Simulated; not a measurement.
**One structure, 4 elements: InP, InAs, InSb, InBi**

Plane-wave DFT with scalar-relativistic PAW potentials, cutoff 420 eV, Γ-centred meshes chosen by cell and gap, Gaussian smearing with energies taken to zero width. Every cell was relaxed (cell and atoms) in a run of its own, within the symmetry of its start. Functional: PBEsol.

All members share space group F-43m and the same sites; only the element on one set of sites changes (P, As, Sb, Bi). Members needn't be the stable form of their composition. Energies over the elements, where given, are against the elements' standard states in the same functional (H₂, N₂, O₂ and halogens uncorrected, Hg as a solid). The first member:

Space group F-43m (No. 216). a = 5.879 Å, b = 5.879 Å, c = 5.879 Å, α = 90.00°, β = 90.00°, γ = 90.00°
```
atom site symmetry x y z
  In    4a      -43m  0.0000  0.0000  0.0000
   P    4c      -43m  0.2500  0.2500  0.2500
```

**Question.** How do size, gap and binding change down the group?

**Answer.**
| compound | V (Å³/atom) | a (Å) | gap on mesh (eV) | energy over elements (eV/atom) |
| --- | --- | --- | --- | --- |
| InP | 25.39 | 5.879 | 0.57 | -0.212 |
| InAs | 28.19 | 6.087 | 0.00 | -0.200 |
| InSb | 34.63 | 6.519 | 0.00 | -0.079 |
| InBi | 37.95 | 6.721 | 0.00 | 0.050 |

Over the series the volume grows at each step down the group; a gap opens only for P (gaps under about 0.1 eV aren't resolved; a zero can be real, or an error of the semilocal functional, which closes small gaps); binding against the elements weakens. Less electronegative, larger anions gain less from charge transfer and lattice energy, in line with the weaker binding.

Spin-orbit coupling is left out, which matters for the bands of heavy elements. For Tl, Pb and Bi spin-orbit coupling shifts energies too.

Time and hardware: 9 timed runs behind this needed 2.4 to 60 s of wall time each (median 6.3 s), on 1 to 4 threads of various Arm Neoverse and Intel Xeon processors (where recorded). Launch command of the longest: `dft run input.yaml --threads 1 --pin off --max-ram 2560MiB --backend cpu --events-out ev --progress --plain --runs-dir out`. Some hosts were shared with other jobs. The program was a development build.
